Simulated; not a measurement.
## LiVO2, explained

Level of theory: DFT, PBE+U (U_eff = 3.2 eV on V 3d), scalar-relativistic, collinear spin; plane waves to 420 eV with PAW datasets, Γ-centred 10×10×5 mesh, 0.05 eV Gaussian smearing; PAW files: the program's generated set soft_2.

The chain of runs began from a cell as deposited in COD, expanded in volume.

The relaxed structure (symmetry read at 0.01 Å). It takes space group C2/m (No. 12, monoclinic). The conventional cell has a = 5.164 Å, b = 2.955 Å, c = 5.207 Å, α = 90.00°, β = 110.01°, γ = 90.00°. Around Li (site symmetry 2/m) lie 6 O at 2.16 to 2.17 Å. V (site symmetry 2/m) is surrounded by 6 O at 2.03 to 2.08 Å. O (site symmetry m) has 3 V at 2.03 to 2.08 Å and 3 Li at 2.16 to 2.17 Å as nearest neighbours. (Shells end 15 % past the nearest neighbour.)

Question: What kind of gap is it?

Answer: It is indirect: 1.70 eV, against 2.27 eV for the smallest direct gap. Within 0.6 eV of the edges the projected states are 63 % V 3d at the top of the valence band and 89 % V 3d at the bottom of the conduction band. The 3d shell leads at both edges but is strongly mixed, between the Mott–Hubbard and the charge-transfer pattern.

Question: What fixes the bond lengths?

Answer: Shannon's ionic radii give a check on the bond lengths: Li⁺ with 6 neighbours 0.76 Å + O²⁻ 1.40 Å = 2.16 Å against a computed mean of 2.16 Å; V³⁺ with 6 neighbours 0.64 Å + O²⁻ 1.40 Å = 2.04 Å against a computed mean of 2.05 Å. Sums and bonds agree within 3 %, so ion sizes set the bond lengths.

Question: How ionic is it?

Answer: Bader charges against formal ones: Li +0.90 (+1), V +1.86 (+3), O −1.38 (−2). The cations give up 69 % of the formal charge; Bader charges stay under formal ones because the anions' density reaches into the cations' basins.

Question: How stiff is it, in energy terms?

Answer: B0·V0 = 115.4 GPa × 9.33 Å³ = 6.72 eV/atom sets the scale: near the minimum ΔE ≈ ½ B0 V0 x², with x = V/V0 − 1, and a pressure of 1.2 GPa squeezes the volume by about 1 %. At the ends of the curve: x = −5.5 % predicts 10.2 meV/atom and the run gives 11.3; x = +10.0 % predicts 33.6 meV/atom and the run gives 28.3. Compression costs more and expansion less than the parabola says, since the crystal stiffens as it shrinks; B0′ measures that.

All results together:

| Item | Value |
| --- | --- |
| Volume | 9.33 Å³/atom |
| Band gap | 1.70 eV |
| Smallest direct gap | 2.27 eV (over both spins) |
| Magnetic state | antiferromagnetic |
| Site spin moments | V 1.52, -1.52 μB |
| Spin moment of the cell | 0.00 μB |
| Bader charges | Li 0.90; V 1.86; O -1.38 e |
| Bulk modulus (Birch–Murnaghan) | 115 GPa |
| Pressure derivative B0′ | 4.3 |

With a Hubbard U or exact exchange the result depends on the state in which the open shell ends, and a lower one can't be excluded. Site moments are of spin, integrated over atomic spheres.

Timing: 8 of the runs behind this (inputs of 8 atoms) needed 63 s to 2.6 min of wall time each (median 1.8 min), on 4 threads of Arm Neoverse V2. Launch command: `dft run input.yaml --threads 4 --pin off --max-ram 7168MiB --backend cpu --events-out ev --progress --plain --runs-dir out`. The hosts were shared with other jobs. The program was a development build.
